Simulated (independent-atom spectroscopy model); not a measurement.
**Photoelectron survey of CrTe₄Au**

Material: CrTe₄Au, density 7.35 g/cm³ (from a DFT-relaxed cell). Peak areas are calculated for a homogeneous solid (computed cross sections, dipole angular factors, TPP-2M paths, tabulated binding energies of the elements, no chemical shifts). The TPP-2M gap parameter is set to 0, which shortens the paths if the solid is an insulator. At this photon energy non-dipole terms are ignored and TPP-2M is extrapolated. Listed are full shells bound by more than 14 eV, with kinetic energy above 150 eV and area above 1 % of the strongest (a doublet is listed only if both partners pass the cuts on binding and kinetic energy, and then whole if its stronger partner passes 1 %); Auger lines and the 2s levels of N, O and F are left out, and shallow levels are bands in real solids.

Conditions: photon energy 9251.7 eV, 90° between source and analyser.

Peaks as binding energy (eV) (assignment, relative intensity): 57.2 (Au 5p3/2, 1.3), 74.2 (Au 5p1/2, 0.81), 103.3 (Te 4p, 7.8), 169.4 (Te 4s, 4.8), 335.1 (Au 4d5/2, 4.3), 353.2 (Au 4d3/2, 3.4), 546.3 (Au 4p3/2, 7.5), 573.0 (Te 3d5/2, 5.6), 583.4 (Te 3d3/2, 4.1), 642.7 (Au 4p1/2, 4.3), 696.0 (Cr 2s, 2.9), 762.1 (Au 4s, 4.0), 820.8 (Te 3p3/2, 24.6), 870.8 (Te 3p1/2, 14.1), 1006.0 (Te 3s, 20.8), 2206.0 (Au 3d5/2, 17.6), 2291.0 (Au 3d3/2, 13.6), 2743.0 (Au 3p3/2, 25.2), 3148.0 (Au 3p1/2, 13.4), 3425.0 (Au 3s, 10.6), 4341.0 (Te 2p3/2, 100.0), 4612.0 (Te 2p1/2, 55.5), 4939.0 (Te 2s, 58.8), 5989.0 (Cr 1s, 18.2).

Question: How do the shares of the listed intensity compare with the atomic fractions?

Answer: Te: 70.0 % of the intensity, 66.7 % of the atoms; Au: 25.0 % of the intensity, 16.7 % of the atoms; Cr: 5.0 % of the intensity, 16.7 % of the atoms. Subshell cross sections and mean free paths differ from peak to peak.
